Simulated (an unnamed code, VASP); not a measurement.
Two plane-wave programs on MgSe

```xyz
2
Lattice="0.0000 2.9975 2.9975 2.9975 0.0000 2.9975 2.9975 2.9975 0.0000" Properties=species:S:1:pos:R:3 pbc="T T T"
Mg    0.0000    0.0000    0.0000
Se    1.4987    1.4987    1.4987
```

Alike in both runs: functional PBE; k mesh 8 × 8 × 8; no spin polarisation.

The unnamed code relaxed the structure, and its values are those at the end. VASP's run is a single point on that final structure, the one shown.

```csv
,VASP,unnamed code
version,VASP 6.6.1,unnamed code
potentials or method,"VASP PAW PBE potentials, release 64 (Mg, Se)","scalar-relativistic, plane waves, PAW"
plane-wave cutoff (eV),520,420
occupations,"gaussian, width 0.01 eV",fixed
valence electrons in the cell,8,26
```

```csv
,VASP,unnamed code,unnamed code less VASP
gap on the k mesh at the Fermi level (eV),2.54,2.54,+0.008
least direct gap on the mesh (eV),2.54,2.54,+0.008
pressure (GPa),0.0,0.0,+0.05
```

The two sets of potentials don't hold the same shells in valence.

Time and hardware:

- unnamed code: 10 s of wall time on 1 thread of an Arm Neoverse N1, started by `dft run input.yaml --threads 1 --pin off --max-ram 1228MiB --backend cpu --events-out ev --progress --plain --runs-dir out`.

Each time is that of a single run on a shared host, so it is rough. The unnamed code's time covers its whole relaxation, of 2 steps. The unnamed code was a development build. These times show the scale of the cost.
